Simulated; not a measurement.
**Point defect: Hg on a Zn site in ZnS**

Computed with an electronic-structure code, DFT PBE, scalar-relativistic, plane waves, PAW. Run with 420 eV cutoff, 2×2×2 k-mesh, shifted by half a step, Gaussian smearing of 0.01 eV, collinear spin in charge +1, -1 alone.

Host crystal, relaxed:

```
Zn S
1.0
     0.00000    2.72115    2.72115
     2.72115    0.00000    2.72115
     2.72115    2.72115    0.00000
Zn S
1 1
Direct
  0.00000 0.00000 0.00000
  0.25000 0.25000 0.25000
```

Supercell of 32 atoms, rows in host cell vectors: 1 1 1; 1 1 -3; -3 1 1. Atoms relax at the host's cell from a start displaced at random by 0.05 Å near the defect, so other minima may exist. The cell is small, so energies carry finite-size errors of tenths of an eV. The host's Kohn–Sham gap is 2.02 eV. Atoms are taken from and returned to the elements' standard states. Charged cells are corrected for image charges with the computed static dielectric tensor (mean 9.4) and aligned with the host's potential at far atoms (alignment terms reach 0.29 eV; the program doubts the alignment in some charges, where it is up to 0.29 eV). No band-filling term is added, and the Fermi level counts from the host's valence band top.

Spin-orbit coupling is left out, which matters for the bands and energies of heavy elements.

Defect: Hg on a Zn site at (0.000, 0.000, 0.000) of the host cell.

(1) What is the formation energy of the neutral defect?

(2) Does the neutral defect carry a moment, and how do its surroundings relax?

(3) Charges +1, 0, -1 were computed. Which is stable where in the gap?

## Answers

(1) 1.54 eV.

(2) The neutral run had no spin polarisation, so a moment wasn't tested. The nearest neighbours before are 4 S at 2.36 Å; after relaxation the atoms near the site are 4 S at 2.53 Å; the largest move is 0.18 Å.

(3) Among the charges computed the stable one is 0 at the valence band top and stays so across the gap. In charge +1, -1 the extra carrier would gain by moving to a band edge of the host, so it isn't bound in the gap. In charge +1 the cell has partly filled bands: a level of the defect may be part filled, the carrier may sit in the host's bands, or levels may cross between the k points, so transitions that involve it are doubtful. Levels between neighbouring charges: (+1/0) -0.46 eV, (0/-1) 3.12 eV.

Time and hardware: 7 of the runs behind this needed 10 s to 8.2 min of wall time each (median 25 s), on 1 to 10 threads of various Arm Neoverse and Intel Xeon processors (where recorded). Among them: PBE single point, 16 s on 4 threads; PBE relaxation (3 runs), 3.6 to 8.2 min each on 4 threads. Launch command of the longest: `dft run input.yaml --threads 4 --pin off --max-ram 10240MiB --backend cpu --events-out ev --progress --plain --runs-dir out`. Each time covers all that its run computed. Some machines were shared with other jobs. The program was a development build.
